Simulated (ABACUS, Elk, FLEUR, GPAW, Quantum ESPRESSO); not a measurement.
# Au: energy against volume and a worked fit

It takes space group Fm-3m (No. 225, cubic). The conventional cell has a = 4.070 Å, b = 4.070 Å, c = 4.070 Å, α = 90.00°, β = 90.00°, γ = 90.00°. Around Au (site symmetry m-3m) lie 12 Au at 2.88 Å.

The cell was scaled at fixed shape and fractions and run with Quantum ESPRESSO, GBRV 1.5 PBEsol, cutoff 612 eV; PBEsol, k mesh 11 × 11 × 11 on the cell of 1 atom, fermi-dirac occupations of 0.05 eV, no spin polarisation, no spin-orbit coupling. Energies are those that the program minimises, any entropy of the smearing included. For a metal such a mesh isn't converged to the digits shown.

```tsv
V (Å³/atom)	energy over the lowest row (meV/atom)
15.8435	48.02
16.1806	?
16.5177	6.73
16.8548	0.00
17.1919	1.01
17.5290	8.83
17.8661	22.58
```

**Question.** Fit the third-order Birch-Murnaghan form, give V0, B0 and B′, and predict the energy left open.

**Answer.** With y = (V0/V)^(2/3), E = E0 + (9 V0 B0/16) [(y - 1)³ B′ + (y - 1)² (6 - 4y)]. Least squares through the rows shown give V0 = 16.9745 Å³/atom, E0 = -0.48 meV, B0 = 176.9 GPa (1 eV/Å³ = 160.218 GPa) and B′ = 5.69, with a largest miss of 0.01 meV. At V = 16.1806 the form with these constants gives 22.33 meV; the run gave 22.33 meV an atom. Other set-ups at this level, from all their volumes (Å³/atom, GPa): ABACUS, PseudoDojo NC SR 0.4.1 PBEsol standard, plane waves: V0 16.974, B0 176.4; Elk, all-electron APW+lo, large basis: V0 17.011, B0 175.7; FLEUR, all-electron, FLAPW: V0 17.017, B0 175.7; GPAW, PAW data sets generated for this functional: V0 17.287, B0 173.3. Measured volume: 16.95 Å³/atom at 298 K (arxiv:1805.06931), so the fit lies +0.1 % from it. Measured modulus: 167 GPa (pmc:11102561, doi:10.1038/s41598-024-61861-2), so the fit lies +5.9 % from it. The runs are for a static lattice.

Gold stiffens markedly under compression: the end points cost 48.02 meV/atom on the small side and 22.58 on the large side, though part of that gap arises because the fitted minimum lies above the middle volume. The physical reason is the filled, spatially extended 5d shell. Its overlap repulsion rises steeply as atoms approach, while the cohesion from the 6s electrons and s-d hybridisation varies more gently, which fits the sizeable B′ of 5.69.

Zero-point motion and heating expand and soften the lattice, so the near-exact match in volume probably owes something to cancellation, whereas part of the excess in modulus would be expected to disappear at room temperature. The two all-electron results lie close to the fit, which suggests that the larger, softer GPAW solution reflects its atomic data set more than the functional. The recovered energy lies inside the fitted range, so it confirms a smooth curve but doesn't test the equation of state at stronger compression.

Wall times: PBEsol equation of state in Quantum ESPRESSO, 36 s on 2 MPI ranks. Time covers all that its run computed. The hosts were shared with other jobs, which can slow a run. Quantum ESPRESSO was version 7.5.
